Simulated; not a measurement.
**One atom moved along a line in Ni2Ge**

These are results of DFT PBEsol, scalar-relativistic, plane waves, PAW, not measurements. Settings: plane waves to 420 eV, k-mesh 12×12×10 (Γ-centred), Gaussian smearing 0.15 eV. No spin polarisation. A magnetic state may lie lower. Energies are free energies at this smearing, counted from the undisturbed cell; pressure is positive in compression.

The undisturbed cell (relaxed at this level; it needn't be the usual structure):

```
Ni Ge
1.0
     3.97196    0.00000    0.00000
    -1.98598    3.43982    0.00000
     0.00000    0.00000    5.01406
Ni Ge
4 2
Direct
  0.66667 0.33333 0.25000
  0.33333 0.66667 0.75000
  0.00000 0.00000 0.00000
  0.00000 0.00000 0.50000
  0.66667 0.33333 0.75000
  0.33333 0.66667 0.25000
```

Atom 3 (Ni) is moved by x along the Cartesian unit vector (0.000, 0.000, -1.000); the cell and all other atoms stay fixed. The cell is metallic on the mesh throughout.

```csv
x (Å),ΔE (meV/cell),force along x on the moved atoms (eV/Å),pressure (GPa)
-0.1000,48.9,0.98,0.5
-0.0600,17.5,0.59,0.2
0.0000,0.0,0.00,0.0
0.0400,7.8,-0.39,0.1
0.0800,31.2,-0.78,0.3
```

Cost: 5 of the runs behind this (PBEsol single point; inputs of 6 atoms) needed 27 to 50 s of wall time each (median 48 s), on one thread of Intel Xeon Platinum 8375C (Ice Lake). The hosts were shared with other jobs. The program was a development build.
